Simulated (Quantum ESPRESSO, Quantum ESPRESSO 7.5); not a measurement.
**Tuning the work function of Mo(100)**

Aim: how a monolayer of each of several elements shifts the work function of Mo(100).

Program: Quantum ESPRESSO 7.5. Level of theory: plane-wave DFT, PBE, GBRV ultrasoft pseudopotentials. Results are calculated unless marked as measured.

**What experiment says.**

“Anisotropic work function of elemental crystals” (2019, arxiv:1902.07811) quotes from earlier work for Mo (clean (100) face, which reconstructs): work function (clean (100) face, which reconstructs) 4.45 eV.

### 1. The structure

The cell holds 5 atoms: 5 Mo. Its edges and angles: a = 3.150 Å, b = 3.150 Å, c = 22.300 Å, α = 90.0°, β = 90.0°, γ = 90.0°. It derives from Mo. Vacuum lies along c.

This is the clean slab. Each overlayer is one atom a surface cell, set on the hollow site and held there by symmetry.

### 2. Relaxing the ions, clean face, with nosym = False

A first try, with the settings that serve most slabs.

File clean.relax.try.in:

```
&control
  prefix = 'clean.relax'
  outdir = './out'
  pseudo_dir = './pseudo'
  nstep = 40
  forc_conv_thr = 0.001
  calculation = 'relax'
/
&system
  ibrav = 0
  nat = 5
  ntyp = 1
  ecutwfc = 40
  ecutrho = 200
  occupations = 'smearing'
  smearing = 'mv'
  degauss = 0.02
/
&electrons
  conv_thr = 1e-07
  mixing_beta = 0.4
  electron_maxstep = 120
  mixing_mode = 'local-TF'
/
&ions
/
ATOMIC_SPECIES
  Mo  95.9500  mo_pbe_v1.uspp.F.UPF
CELL_PARAMETERS angstrom
  3.15000000000000 0.00000000000000 0.00000000000000
  0.00000000000000 3.15000000000000 0.00000000000000
  0.00000000000000 0.00000000000000 22.30000000000000
ATOMIC_POSITIONS crystal
  Mo  0.000000000000 0.000000000000 0.358744394619 0 0 0
  Mo  0.500000000000 0.500000000000 0.429372197309 0 0 0
  Mo  0.000000000000 0.000000000000 0.500000000000 0 0 0
  Mo  0.500000000000 0.500000000000 0.570627802691
  Mo  0.000000000000 0.000000000000 0.641255605381
K_POINTS automatic
  8 8 1 0 0 0
```

Run with:

```bash
$ OMP_NUM_THREADS=1 mpirun -n 4 pw.x -nk 4 -in clean.relax.try.in > clean.relax.try.out
```

Log:

```text
Program PWSCF v.7.5 starts
[citation notice left out]

     Parallel version (MPI & OpenMP), running on       4 processor cores
     Number of MPI processes:                 4
     Threads/MPI process:                     1

     MPI processes distributed on     1 nodes
[...]
Current dimensions of program PWSCF are:
     Max number of different atomic species (ntypx) = 10
     Max number of k-points (npk) =  40000
     Max angular momentum in pseudopotentials (lmaxx) =  4
     Message from routine setup:
     using ibrav=0 with symmetry is DISCOURAGED, use correct ibrav instead

     K-points division:     npool     =       4
     Subspace diagonalization in iterative solution of the eigenvalue problem:
     a serial algorithm will be used

     G-vector sticks info
     --------------------
     sticks:   dense  smooth     PW     G-vecs:    dense   smooth      PW
     Sum         561     437    137                71213    50813    8887

     Using Slab Decomposition

     bravais-lattice index     =            0
     lattice parameter (alat)  =       5.9526  a.u.
     unit-cell volume          =    1493.2158 (a.u.)^3
     number of atoms/cell      =            5
     number of atomic types    =            1
     number of electrons       =        70.00
     number of Kohn-Sham states=           42
     kinetic-energy cutoff     =      40.0000  Ry
     charge density cutoff     =     200.0000  Ry
     scf convergence threshold =      1.0E-07
     mixing beta               =       0.4000
     number of iterations used =            8  local-TF  mixing
     energy convergence thresh.=      1.0E-04
     force convergence thresh. =      1.0E-03
     Exchange-correlation= SLA  PW   PBE  PBE
                           (   1   4   3   4   0   0   0)
     nstep                     =           40

[...]
PseudoPot. # 1 for Mo read from file:
     ./pseudo/mo_pbe_v1.uspp.F.UPF
     Pseudo is Ultrasoft + core correction, Zval = 14.0
     Generated by new atomic code, or converted to UPF format
     Using radial grid of  889 points,  6 beta functions with:
                l(1) =   0
                l(2) =   0
                l(3) =   1
                l(4) =   1
                l(5) =   2
                l(6) =   2
     Q(r) pseudized with  6 coefficients,  rinner =    1.000   1.000   1.000
                                                       1.000   1.000

     atomic species   valence    mass     pseudopotential
     Mo               14.00    95.95000     Mo( 1.00)

     16 Sym. Ops., with inversion, found

   Cartesian axes

     site n.     atom                  positions (alat units)
         1        Mo     tau(   1) = (   0.0000000   0.0000000   2.5396825  )
[...]
negative rho (up, down):  3.496E-04 0.000E+00

[...]
total energy              =    -696.39135954 Ry
     estimated scf accuracy    <       1.18237438 Ry

[...]
iteration # 17     ecut=    40.00 Ry     beta= 0.40
[...]
negative rho (up, down):  4.503E-03 0.000E+00

[...]
total energy              =    -696.37627957 Ry
     estimated scf accuracy    <       0.00000757 Ry

     iteration # 18     ecut=    40.00 Ry     beta= 0.40
[...]
negative rho (up, down):  4.521E-03 0.000E+00

[...]
End of self-consistent calculation

          k = 0.0000 0.0000 0.0000 (  6321 PWs)   bands (ev):

   -56.1969 -55.9613 -55.8838 -55.7038 -55.6908 -30.4312 -30.3565 -30.3565
   -30.2369 -30.0909 -30.0302 -30.0302 -29.8070 -29.8070 -29.7527 -29.5318
   -29.5116 -29.5116 -29.4426 -29.4426  -1.4571   0.0763   0.1277   0.2709
     1.2696   1.5237   1.5385   2.8154   3.7982   3.7982   4.0882   4.2253
     4.2253   4.6473   4.9564   4.9709   5.0349   5.0349   5.1077   6.1507
     6.3553   6.4675

[...]
the Fermi energy is     5.0565 ev

!    total energy              =    -696.37627994 Ry
     estimated scf accuracy    <       0.00000007 Ry
     smearing contrib. (-TS)   =      -0.00324130 Ry
     internal energy E=F+TS    =    -696.37303864 Ry

     The total energy is F=E-TS. E is the sum of the following terms:
     one-electron contribution =   -5241.06306076 Ry
     hartree contribution      =    2622.78650500 Ry
     xc contribution           =     -96.36012251 Ry
     ewald contribution        =    2018.26363963 Ry

     convergence has been achieved in  18 iterations

     negative rho (up, down):  4.521E-03 0.000E+00

     Forces acting on atoms (cartesian axes, Ry/au):

     atom    1 type  1   force =     0.00000000    0.00000000    0.05272737
     atom    2 type  1   force =     0.00000000    0.00000000   -0.05107691
     atom    3 type  1   force =     0.00000000    0.00000000    0.00000000
     atom    4 type  1   force =     0.00000000    0.00000000    0.05107691
     atom    5 type  1   force =     0.00000000    0.00000000   -0.05272737

     Total force =     0.073410     Total SCF correction =     0.000959

     BFGS Geometry Optimization
     Energy error            =      5.6E-03 Ry
     Gradient error          =      5.3E-02 Ry/Bohr

     number of scf cycles    =   1
     number of bfgs steps    =   0

     energy             new  =    -696.3762799379 Ry

     new trust radius        =       0.0527273709 bohr
     new conv_thr            =       0.0000001000 Ry

ATOMIC_POSITIONS (crystal)
Mo               0.0000000000        0.0000000000        0.3587443946    0   0   0
Mo               0.5000000000        0.5000000000        0.4293721973    0   0   0
Mo               0.0000000000        0.0000000000        0.5000000000    0   0   0
Mo               0.5000000000        0.5000000000        0.5718398538
Mo               0.0000000000        0.0000000000        0.6400043891

 %%%%%%%%%%%%%%%%%%%%%%%%%%%%%%%%%%%%%%%%%%%%%%%%%%%%%%%%%%%%%%%%%%%%%%%%%%%%%%
     Error in routine checkallsym (1):
     some of the original symmetry operations not satisfied
 %%%%%%%%%%%%%%%%%%%%%%%%%%%%%%%%%%%%%%%%%%%%%%%%%%%%%%%%%%%%%%%%%%%%%%%%%%%%%%

     stopping ...
[the rest left out]
```

The job ended after 70 s (4 MPI ranks of Arm Neoverse N1, shared host; peak memory 0.48 GiB).

This try failed: “checkallsym (1): some of the original symmetry operations not satisfied”.

The message: “checkallsym (1): some of the original symmetry operations not satisfied”. The slab starts symmetric, and holding atoms on one side alone breaks that symmetry at the first step; without symmetry the check falls away, at the price of more k points.

### 3. Relaxing the ions, clean face

The run is repeated without symmetry.

The upper layers and the overlayer are relaxed in a plain periodic cell; the small field of the images is left in for this step. Atoms flagged 0 0 0 are held.

clean.relax.in, as its differences from the input of step 2:

```diff
@@ -17,2 +17,3 @@
   degauss = 0.02
+  nosym = .true.
 /
```

Run with:

```bash
$ OMP_NUM_THREADS=1 mpirun -n 4 pw.x -nk 4 -in clean.relax.in > clean.relax.out
```

Log:

```text
[banner, memory and clock lines left out]
Program PWSCF v.7.5 starts
[citation notice left out]

[...]
bravais-lattice index     =            0
     lattice parameter (alat)  =       5.9526  a.u.
     unit-cell volume          =    1493.2158 (a.u.)^3
     number of atoms/cell      =            5
     number of atomic types    =            1
     number of electrons       =        70.00
     number of Kohn-Sham states=           42
     kinetic-energy cutoff     =      40.0000  Ry
     charge density cutoff     =     200.0000  Ry
     scf convergence threshold =      1.0E-07
     mixing beta               =       0.4000
     number of iterations used =            8  local-TF  mixing
     energy convergence thresh.=      1.0E-04
     force convergence thresh. =      1.0E-03
     Exchange-correlation= SLA  PW   PBE  PBE
                           (   1   4   3   4   0   0   0)
     nstep                     =           40

[...]
PseudoPot. # 1 for Mo read from file:
     ./pseudo/mo_pbe_v1.uspp.F.UPF
     Pseudo is Ultrasoft + core correction, Zval = 14.0
     Generated by new atomic code, or converted to UPF format
     Using radial grid of  889 points,  6 beta functions with:
                l(1) =   0
                l(2) =   0
                l(3) =   1
                l(4) =   1
                l(5) =   2
                l(6) =   2
     Q(r) pseudized with  6 coefficients,  rinner =    1.000   1.000   1.000
                                                       1.000   1.000

     atomic species   valence    mass     pseudopotential
     Mo               14.00    95.95000     Mo( 1.00)

     No symmetry found

[...]
number of k points=    34  Marzari-Vanderbilt smearing, width (Ry)=  0.0200
[...]
Dense  grid:    71213 G-vectors     FFT dimensions: (  27,  27, 192)

     Smooth grid:    50813 G-vectors     FFT dimensions: (  24,  24, 180)

     Initial potential from superposition of free atoms

     starting charge      69.9947, renormalised to      70.0000

     negative rho (up, down):  4.671E-03 0.000E+00
     Starting wfcs are   65 randomized atomic wfcs

     per-process dynamical memory:    77.4 Mb

     Self-consistent Calculation

     iteration #  1     ecut=    40.00 Ry     beta= 0.40
     Davidson diagonalization with overlap
     ethr =  1.00E-02,  avg # of iterations =  2.0

     negative rho (up, down):  1.557E-03 0.000E+00

     total energy              =    -696.45198311 Ry
     estimated scf accuracy    <       4.10720662 Ry

     iteration #  2     ecut=    40.00 Ry     beta= 0.40
[...]
negative rho (up, down):  3.396E-04 0.000E+00

[...]
total energy              =    -696.39131555 Ry
     estimated scf accuracy    <       1.18124537 Ry

     iteration #  3     ecut=    40.00 Ry     beta= 0.40
[...]
negative rho (up, down):  7.641E-05 0.000E+00

[...]
total energy              =    -696.34438295 Ry
     estimated scf accuracy    <       0.35540481 Ry

     iteration #  4     ecut=    40.00 Ry     beta= 0.40
[...]
negative rho (up, down):  6.116E-05 0.000E+00

[...]
total energy              =    -696.38743120 Ry
     estimated scf accuracy    <       0.04680414 Ry

     iteration #  5     ecut=    40.00 Ry     beta= 0.40
[...]
negative rho (up, down):  2.863E-05 0.000E+00

[...]
total energy              =    -696.38111270 Ry
     estimated scf accuracy    <       0.03492185 Ry

     iteration #  6     ecut=    40.00 Ry     beta= 0.40
[...]
negative rho (up, down):  3.465E-05 0.000E+00

[...]
total energy              =    -696.37713276 Ry
     estimated scf accuracy    <       0.06394231 Ry

[...]
iteration # 20     ecut=    40.00 Ry     beta= 0.40
[...]
negative rho (up, down):  4.564E-03 0.000E+00

[...]
total energy              =    -696.37627982 Ry
     estimated scf accuracy    <       0.00000059 Ry

     iteration # 21     ecut=    40.00 Ry     beta= 0.40
[...]
negative rho (up, down):  4.546E-03 0.000E+00

[...]
total energy              =    -696.37627999 Ry
     estimated scf accuracy    <       0.00000056 Ry

     iteration # 22     ecut=    40.00 Ry     beta= 0.40
[...]
negative rho (up, down):  4.531E-03 0.000E+00

[...]
total energy              =    -696.37627995 Ry
     estimated scf accuracy    <       0.00000026 Ry

     iteration # 23     ecut=    40.00 Ry     beta= 0.40
[...]
negative rho (up, down):  4.520E-03 0.000E+00

[...]
End of self-consistent calculation

          k = 0.0000 0.0000 0.0000 (  6321 PWs)   bands (ev):

   -56.1961 -55.9603 -55.8830 -55.7029 -55.6899 -30.4304 -30.3557 -30.3557
   -30.2359 -30.0900 -30.0292 -30.0292 -29.8062 -29.8062 -29.7518 -29.5309
   -29.5107 -29.5107 -29.4417 -29.4417  -1.4562   0.0772   0.1287   0.2718
     1.2705   1.5246   1.5394   2.8162   3.7990   3.7990   4.0891   4.2262
     4.2262   4.6482   4.9571   4.9716   5.0357   5.0357   5.1087   6.1516
     6.3562   6.4684

          k = 0.0000 0.1250 0.0000 (  6350 PWs)   bands (ev):

   -56.1817 -55.9502 -55.8816 -55.7072 -55.6973 -30.4668 -30.4542 -30.3243
   -30.1796 -30.1729 -30.0097 -29.9555 -29.9310 -29.8049 -29.6221 -29.6220
   -29.5241 -29.4893 -29.4669 -29.4533  -1.1462   0.2814   0.3089   0.5114
     1.3350   1.5435   1.7967   2.8783   3.4810   3.5225   3.6301   4.3931
     4.4012   4.4716   4.4815   5.0716   5.0786   5.6817   5.7437   5.7779
     6.0684   6.4380

[...]
the Fermi energy is     5.0574 ev

!    total energy              =    -696.37627997 Ry
     estimated scf accuracy    <       0.00000002 Ry
     smearing contrib. (-TS)   =      -0.00324057 Ry
     internal energy E=F+TS    =    -696.37303940 Ry

     The total energy is F=E-TS. E is the sum of the following terms:
     one-electron contribution =   -5241.06174125 Ry
     hartree contribution      =    2622.78511241 Ry
     xc contribution           =     -96.36005019 Ry
     ewald contribution        =    2018.26363963 Ry

     convergence has been achieved in  23 iterations

     negative rho (up, down):  4.520E-03 0.000E+00

     Forces acting on atoms (cartesian axes, Ry/au):

     atom    1 type  1   force =     0.00000002   -0.00000001    0.05272255
     atom    2 type  1   force =    -0.00000008   -0.00000007   -0.05106403
     atom    3 type  1   force =     0.00000000   -0.00000001    0.00000060
     atom    4 type  1   force =     0.00000004    0.00000003    0.05106385
     atom    5 type  1   force =     0.00000002    0.00000006   -0.05272297

     Total force =     0.073398     Total SCF correction =     0.000528

     BFGS Geometry Optimization
     Energy error            =      5.6E-03 Ry
     Gradient error          =      5.3E-02 Ry/Bohr

     number of scf cycles    =   1
     number of bfgs steps    =   0

     energy             new  =    -696.3762799745 Ry

     new trust radius        =       0.0527229736 bohr
     new conv_thr            =       0.0000001000 Ry

ATOMIC_POSITIONS (crystal)
Mo               0.0000000000        0.0000000000        0.3587443946    0   0   0
Mo               0.5000000000        0.5000000000        0.4293721973    0   0   0
Mo               0.0000000000        0.0000000000        0.5000000000    0   0   0
Mo               0.5000000069        0.5000000049        0.5718395438
Mo               0.0000000030        0.0000000106        0.6400044934

[...]
NEW-OLD atomic charge density approx. for the potential

     negative rho (up, down):  4.574E-03 0.000E+00

     per-process dynamical memory:    84.0 Mb

[...]
!    total energy              =    -696.38105731 Ry
[...]
Total force =     0.056323     Total SCF correction =     0.000975
[...]
number of bfgs steps    =   1
[...]
energy             new  =    -696.3810573067 Ry
[...]
new trust radius        =       0.0579952709 bohr
[...]
!    total energy              =    -696.38458621 Ry
[...]
Total force =     0.034254     Total SCF correction =     0.000382
[...]
number of bfgs steps    =   2
[...]
energy             new  =    -696.3845862137 Ry
[...]
new trust radius        =       0.0869929064 bohr
[...]
!    total energy              =    -696.38622987 Ry
[...]
Total force =     0.009955     Total SCF correction =     0.000312
[...]
number of bfgs steps    =   3
[...]
energy             new  =    -696.3862298727 Ry
[...]
new trust radius        =       0.0144134220 bohr
[...]
!    total energy              =    -696.38631842 Ry
[...]
Total force =     0.006353     Total SCF correction =     0.000305
[...]
number of bfgs steps    =   4
[...]
energy             new  =    -696.3863184171 Ry
[...]
new trust radius        =       0.0104601378 bohr
[...]
Self-consistent Calculation

     iteration #  1     ecut=    40.00 Ry     beta= 0.40
     Davidson diagonalization with overlap
     ethr =  1.00E-06,  avg # of iterations =  4.4

     negative rho (up, down):  4.517E-03 0.000E+00

     total energy              =    -696.38636501 Ry
     estimated scf accuracy    <       0.00054895 Ry

[...]
iteration # 12     ecut=    40.00 Ry     beta= 0.40
[...]
negative rho (up, down):  4.522E-03 0.000E+00

[...]
End of self-consistent calculation

          k = 0.0000 0.0000 0.0000 (  6321 PWs)   bands (ev):

   -56.1788 -55.9562 -55.8861 -55.7089 -55.5500 -30.4202 -30.3333 -30.3333
   -30.2041 -30.0756 -30.0756 -30.0754 -29.8299 -29.8299 -29.7091 -29.4965
   -29.4927 -29.4927 -29.3061 -29.3061  -1.4409   0.0458   0.1200   0.3004
     1.0155   1.5131   1.5920   2.7725   3.8097   3.8097   4.0329   4.2870
     4.2870   4.8142   4.8899   4.9617   5.0095   5.0095   5.0107   6.2751
     6.2993   6.4272

          k = 0.0000 0.1250 0.0000 (  6350 PWs)   bands (ev):

   -56.1652 -55.9445 -55.8824 -55.7151 -55.5587 -30.4670 -30.4186 -30.3012
   -30.1933 -30.1544 -30.0508 -29.9849 -29.9310 -29.8277 -29.6014 -29.5738
   -29.5117 -29.4597 -29.3334 -29.3229  -1.1317   0.2635   0.3047   0.5318
     1.1294   1.5490   1.7496   2.8482   3.4152   3.5764   3.6396   4.2643
     4.3888   4.4596   4.5042   5.0745   5.2538   5.5709   5.6994   5.7950
     6.0396   6.5996

[...]
-29.5489 -29.5265 -29.3914 -29.3633   0.5106   0.6205   1.1540   1.7183
```

It took 15 min on 4 MPI ranks; peak memory 0.7 GiB.

The steps of the relaxation:

```tsv
step	energy less that of the first step (eV)	largest force (eV/Å)
1	0.0000	1.3556
2	-0.0650	1.0871
3	-0.1130	0.7162
4	-0.1354	0.2559
5	-0.1366	0.1207
6	-0.1374	0.1245
7	-0.1383	0.1091
8	-0.1392	0.0640
9	-0.1395	0.0115
```

The atoms that moved most (Å):

```tsv
atom	dx	dy	dz	length
Mo5	0.000	0.000	-0.127	0.127
Mo4	0.000	0.000	0.057	0.057
```

Final coordinates:

```cif
data_structure
_symmetry_space_group_name_H-M 'P 1'
_symmetry_Int_Tables_number 1
_cell_length_a 3.1500
_cell_length_b 3.1500
_cell_length_c 22.3000
_cell_angle_alpha 90.000
_cell_angle_beta 90.000
_cell_angle_gamma 90.000
_cell_volume 221.27
loop_
_atom_site_label
_atom_site_type_symbol
_atom_site_fract_x
_atom_site_fract_y
_atom_site_fract_z
_atom_site_occupancy
Mo1 Mo 0.00000 0.00000 0.35874 1
Mo2 Mo 0.50000 0.50000 0.42937 1
Mo3 Mo 0.00000 0.00000 0.50000 1
Mo4 Mo 0.50000 0.50000 0.57320 1
Mo5 Mo 0.00000 0.00000 0.63557 1
```

The relaxation lowers the energy by 28 meV an atom. On the free atoms the largest force ends at 0.011 eV/Å.

Read from the output:

* free energy: -9474.8214 eV
* Fermi energy: 5.065 eV

(Part 1 of 8 ends here.)

[Logs are printed without paths, hosts, clocks, repeated set-up lines and the standing remarks that a program may print on its own settings, such as how far it seeks lower states.]

[Hosts, paths, dates, database ids (printed as entryN), source tags and the programs' standing remarks are cut or masked in the printed files.]

[Maps of the electrostatic potential energy from the unnamed code leave out the sawtooth potential of an applied field or a dipole correction, so their vacuum need not be flat; planar profiles and work functions include it.]
